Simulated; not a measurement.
The calculation used an electronic-structure code, DFT PBE, scalar-relativistic, plane waves, PAW.

Plane waves to 420 eV, a k mesh through Γ of 10×10×10 on the computed 4-atom cell and Gaussian smearing (0.10 eV); no spin polarisation.

Structure with the computed forces (eV/Å) in the last three columns:

```xyz
4
Lattice="-0.0052 3.0263 3.0847 3.2375 -0.0052 3.0847 3.2323 3.0211 0.0000" Properties=species:S:1:pos:R:3:forces:R:3 pbc="T T T" pressure_GPa=-2.57
Sc    0.0000    0.0000   -0.1318    0.0000    0.0000    1.1620
Cu    3.2323    3.0211    3.1414    0.0000    0.0000   -0.2190
Cu    1.6161    1.5105    1.7665    0.0000    0.0000   -0.9790
Cu    4.8484    4.5316    4.4780    0.0000    0.0000    0.0360
```

Stress tensor (GPa, compression positive):

```
-2.08 -3.21  0.00
-3.21 -2.44  0.00
 0.00  0.00 -3.19
```

The PBE single point behind this (4 atoms in its input) needed 1.8 min of wall time on one thread (processor not recorded). The program was a development build.
